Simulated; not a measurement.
# CaMg under changes of volume

One of the cells (31.194 Å³/atom); the others are scaled copies at fixed shape and fractional positions:

```
Ca Mg
1.0
     3.96614    0.00000    0.00000
     0.00000    3.96614    0.00000
     0.00000    0.00000    3.96614
Ca Mg
1 1
Cartesian
  0.0000 0.0000 0.0000
  1.9831 1.9831 1.9831
```

The cell comes from a database or a generator and needn't be the stable form of this composition.

* Program: an electronic-structure code
* Functional: PBE
* Potentials or basis: built-in PAW
* Cutoff: 420 eV (not typed: the program's choice for these potentials)
* k mesh: 7 × 7 × 7
* Occupations: fermi-dirac, width 0.05 eV
* Spin: no spin polarisation

```tsv
volume (Å³/atom)	energy over the lowest point (meV/atom)	pressure (GPa)
29.323	9.32	1.8
29.946	3.86	1.1
30.570	0.83	0.5
31.194	0.00	0.0
31.818	1.16	-0.5
32.442	?	?
33.066	8.73	-1.3
```

Q: What does the run at 32.442 Å³/atom give?

A: Energy over the lowest point 4.13 meV/atom; pressure -0.9 GPa.

Worked out: A Birch-Murnaghan fit of order 3 (a polynomial in V^(-2/3)) to the other rows has its minimum at 31.13 Å³/atom with B0 = V·E''(V) = 26 GPa and B' = 4.0. It gives 4.13 meV/atom at 32.442 Å³/atom, against the run's 4.13, and -dE/dV = -1.0 GPa, against -0.9.

Energies are extrapolated to zero smearing.

Run times: 7 timed runs behind this (PBE single point; inputs of 2 atoms) took 0.35 to 0.49 s of wall time each (median 0.38 s), on 2 threads of Intel Xeon Platinum 8581C (Emerald Rapids). Launch command: `dft run input.yaml --threads 2 --pin off --max-ram 5120MiB --backend cpu --events-out ev --progress --plain --runs-dir out`. The hosts were shared with other jobs. The program was a development build.
